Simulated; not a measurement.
Crystal: MnSe.

```xyz
2
Lattice="0.0000 2.7343 2.7343 2.7343 0.0000 2.7343 2.7343 2.7343 0.0000" Properties=species:S:1:pos:R:3 pbc="T T T"
Se    2.7343    2.7343    2.7343
Mn    0.0000    0.0000    0.0000
```

The cell is a database's computed one.

Base run:

| Quantity | Value |
| --- | --- |
| Program | unnamed code |
| Functional | LDA |
| Potentials or basis | built-in PAW |
| Cutoff | 420 eV (not typed: the program's choice for these potentials) |
| k mesh | 8 × 8 × 8 |
| Occupations | fermi-dirac, width 0.05 eV |
| Spin | collinear spin, ferromagnetic start |
| Starting moments | [0.0, 4.0] μB |
| Hubbard terms | Mn d U = 8 eV |

Its results: band gap on the k mesh 0.25 eV, indirect (least direct gap 1.78 eV); pressure 0.7 GPa; net moment 5.00 μB per cell; site moments Se +0.03; Mn +4.64 μB.

After a change of settings the same cell gave: band gap on the k mesh 0.21 eV, indirect (least direct gap 1.80 eV); pressure -0.8 GPa; net moment 5.00 μB per cell; site moments Se +0.06; Mn +4.60 μB. Which change was it?
A. hubbard terms from Mn d U = 8 eV to none; hubbard projectors from ortho-atomic (the default) to none
B. hubbard terms from Mn d U = 8 eV to Mn d U = 6 eV
C. hubbard terms from Mn d U = 8 eV to Mn d U = 3 eV

B.

Caveats: the magnetic or orbital state may not be the lowest; a cell with one magnetic atom can't hold antiferromagnetic order, which such compounds often take; the PAW data sets come from PBE, with cores solved anew for the run's functional, which leaves a small shift of forces and pressure.

Wall times with 2 atoms in the input: LDA+U band structure (7 runs), 6.2 to 7.8 s each; LDA band structure, 7 s. They ran on 2 threads of Arm Neoverse V1. Launch command: `dft run input.yaml --threads 2 --pin off --max-ram 5632MiB --backend cpu --events-out ev --progress --plain --runs-dir out`. The times give a sense of scale, and aren't a controlled comparison. The hosts were shared with other jobs. The program was a development build.
